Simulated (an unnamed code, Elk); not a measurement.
# Band structure of Ta

```xyz
1
Lattice="0.0000 2.1100 2.1100 2.1100 0.0000 2.1100 2.1100 2.1100 0.0000" Properties=species:S:1:pos:R:3 pbc="T T T"
Ta    0.0000    0.0000    0.0000
```

The cell is COD entry 1534932, as deposited and not checked against the literature; nothing was relaxed.

Spin–orbit coupling is left out, though it moves levels of the heavy atoms by tenths of an eV or more.

Theory: Elk 11.2.3 with local patches, DFT, PBE, all-electron APW+lo, Dirac cores, scalar-relativistic bands.

Sampling and basis: a Γ-centred 12×12×12 k mesh, Fermi–Dirac smearing of 0.0816 eV, R·Kmax = 8 on the mean sphere radius, lmax = 10, no spin polarisation; the unnamed code's LAPW agrees with Elk's plain run of this crystal in finding no gap (where the two part, Elk's levels and gaps are left out).

Points in fractions of the reciprocal vectors of this cell: Γ (0, 0, 0), X (0.5, 0, 0.5), U (0.625, 0.25, 0.625), K (0.375, 0.375, 0.75), L (0.5, 0.5, 0.5), W (0.5, 0.25, 0.75). The path joins them by straight lines in the order Γ–X–U–K–Γ–L–W–X; legs that retrace an earlier one aren't tabulated. Energies are in eV from the Fermi level.

(1) List the levels at Γ between -8 and 6 eV.

(2) List the levels at K between -8 and 6 eV.

(3) List the levels at X between -8 and 6 eV.

(4) What is the band gap?

Answers

(1) 0.47 (×3), 3.51 (×2).

(2) -3.27, -2.32, 0.46, 3.43, 5.49.

(3) -4.37, -3.32, 2.91, 5.89.

(4) none: with an odd electron count and no spin polarisation the bands can't all be full, a metal in this set-up (spin order or a larger cell could open a gap).

Wall-clock times: unnamed code, 18 s on one thread (processor not recorded). Time covers all that its run computed. Some hosts were shared, and the unnamed code was a development build.
